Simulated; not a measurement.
Computed with an electronic-structure code, DFT PBE, scalar-relativistic, plane waves, PAW.

Settings: cutoff 420 eV, Γ-centred mesh 6×6×6 on the computed 14-atom cell, Gaussian smearing of 0.02 eV; no spin polarisation.

```xyz
14
Lattice="0.0000 3.9945 4.3707 3.9945 0.0000 4.3707 3.9945 3.9945 0.0000" Properties=species:S:1:pos:R:3 pbc="T T T"
Cd    5.9918    5.9918    6.6481
Cd    3.9945    3.9945    4.4628
Co    2.9440    0.9718    3.4187
Co    1.0505    3.0227    3.4187
Co    1.0255    0.9468    1.2333
Co    2.9690    3.0477    1.2333
O     7.2841    7.0919    7.6819
O     5.2446    5.1263    3.0582
O     7.1236    4.7417    5.2436
O     4.8600    7.2418    5.2436
O     2.7445    2.8628    3.0582
O     4.6994    4.8917    7.6819
O     2.8944    5.2869    5.4966
O     5.0946    2.7022    5.4966
```

Problem. Is this geometry at equilibrium? Which atom feels the largest force?

Solution. It isn't. Atom 9 (O) feels (-0.73, 3.20, 1.28) eV/Å, 3.522 eV/Å in size, and symmetry-related atoms feel the same size.

Problem. Give all forces and the stress.

Solution.
| atom | Fx | Fy | Fz |
| --- | --- | --- | --- |
| Cd1 | 0.000 | 0.000 | -1.520 |
| Cd2 | 0.000 | 0.000 | -1.520 |
| Co3 | 1.683 | -0.099 | -2.660 |
| Co4 | -1.683 | 0.099 | -2.660 |
| Co5 | 0.099 | 1.683 | -2.660 |
| Co6 | -0.099 | -1.683 | -2.660 |
| O7 | -1.544 | 0.743 | 2.140 |
| O8 | -3.200 | -0.727 | 1.280 |
| O9 | -0.727 | 3.200 | 1.280 |
| O10 | 0.727 | -3.200 | 1.280 |
| O11 | 3.200 | 0.727 | 1.280 |
| O12 | 1.544 | -0.743 | 2.140 |
| O13 | -0.743 | -1.544 | 2.140 |
| O14 | 0.743 | 1.544 | 2.140 |
Stress (GPa, compression positive):
```
38.06  0.00  0.00
 0.00 38.06  0.00
 0.00  0.00  9.20
```

Cost: 1 run of about 1.3 core-minutes, on Arm Neoverse V1 (shared hosts).